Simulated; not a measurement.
Crystal: LuAs.

```
Lu As
1.0
     0.00000    2.83819    2.83819
     2.83819    0.00000    2.83819
     2.83819    2.83819    0.00000
Lu As
1 1
Direct
  0.50000 0.50000 0.50000
  0.00000 0.00000 0.00000
```

The cell is a database's computed one.

```yaml
Program: an electronic-structure code
Task: relaxation of cell and atoms
Functional: PBEsol0
Potentials_or_basis: built-in PAW
Cutoff: "420 eV (not typed: the program's choice for these potentials)"
k_mesh: 4 × 4 × 4
Occupations: fermi-dirac, width 0.05 eV
Spin: no spin polarisation
```

At the start: volume 22.86 Å³/atom.

**Question.** How do energy, volume and symmetry change on relaxing?

**Answer.** It ends after 4 steps and the volume is 22.41 Å³/atom (-2.0 %); space group Fm-3m (No. 225, to 0.05 Å).

Step by step:
```csv
step,energy change (eV),largest force (eV/Å),volume (Å³)
1,0.0000,0.0000,45.73
2,-0.0055,0.0000,44.85
3,-0.0056,0.0000,44.81
4,-0.0053,0.0000,44.81
```

Final structure:
```
CELL_PARAMETERS angstrom
0.00000 2.81917 2.81917
2.81917 0.00000 2.81917
2.81917 2.81917 0.00000
ATOMIC_POSITIONS crystal
Lu 0.50000 0.50000 0.50000
As 0.00000 0.00000 0.00000
```

Caveat: the k mesh is coarse (spacing up to 0.48 Å⁻¹), so the values aren't converged, least of all with exact exchange; the plane-wave basis is chosen anew once the cell has moved, so the energies of steps on either side of that aren't comparable; the PAW data sets come from PBE, with cores solved anew for the run's functional, which leaves a small shift of forces and pressure.

Time and hardware: the PBEsol0 cell relaxation behind this (2 atoms in its input) took 56 s of wall time on 2 threads of Arm Neoverse V1, with a peak memory of 0.78 GiB. Launch command: `dft run input.yaml --threads 2 --pin off --max-ram 5632MiB --backend cpu --events-out ev --progress --plain --runs-dir out`. The host was shared, so the time is rough. The program was a development build.
